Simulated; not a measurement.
Al3Ni2:

```xyz
5
Lattice="3.9942 0.0000 0.0000 -1.9971 3.4591 0.0000 0.0000 0.0000 4.8809" Properties=species:S:1:pos:R:3 pbc="T T T"
Ni    1.9971    1.1530    4.1655
Ni    0.0000    2.3060    0.7154
Al    1.9971    1.1530    1.7177
Al    0.0000    2.3060    3.1632
Al    0.0000    0.0000    0.0000
```

The cell comes from a database or a generator and needn't be the stable form of this composition.

| Property | Result |
| --- | --- |
| Program | unnamed code |
| Task | single point |
| Functional | PBE |
| Potentials or basis | built-in PAW |
| Cutoff | 420 eV (not typed: the program's choice for these potentials) |
| k mesh | 8 × 8 × 6 |
| Occupations | fermi-dirac, width 0.05 eV |
| Spin | collinear spin, ferromagnetic start |
| Starting moments | [1.0, 1.0, 0.0, 0.0, 0.0] μB |

On this cell: pressure 4.1 GPa; largest force 0.089 eV/Å; net moment 0.00 μB per cell; band gap on the k mesh none (metal or under the smearing width).

The same run follows on a disturbed copy (atoms moved at random, drawn with an rms of 0.05 Å):

```
Ni Al
1.0
     3.99420    0.00000    0.00000
    -1.99710    3.45907    0.00000
     0.00000    0.00000    4.88086
Ni Al
2 3
Direct
  0.66587 0.34291 0.85558
  0.33697 0.67746 0.13701
  0.67036 0.33688 0.33561
  0.34332 0.66673 0.65206
  0.00920 0.99878 0.00090
```

Problem. What does the disturbed cell give?

Solution. The energy (extrapolated to zero smearing) moves by +20.6 meV/atom; pressure 5.3 GPa; largest force 1.039 eV/Å; net moment 0.00 μB per cell; band gap on the k mesh none (metal or under the smearing width).

Forces in eV/Å, atoms in the order of the input:
```
Ni   0.472 -0.256 -0.704
Ni   0.280 -0.298  0.550
Al   0.066  0.027  1.036
Al  -0.253  0.125 -0.753
Al  -0.564  0.402 -0.130
```

Stress tensor (GPa, compression positive):
```
 5.37 -0.36  0.16
-0.36  5.04 -0.11
 0.16 -0.11  5.52
```

Caveats: the starting moments weren't kept.

Run times: of two timed runs behind this (PBE single point; inputs of 5 atoms), the shorter needed 7.6 s of wall time and the longer 47 s, on 2 threads of Arm Neoverse V2. Launch command: `dft run input.yaml --threads 2 --pin off --max-ram 5120MiB --backend cpu --events-out ev --progress --plain --runs-dir out`. The hosts were shared with other jobs. The program was a development build.
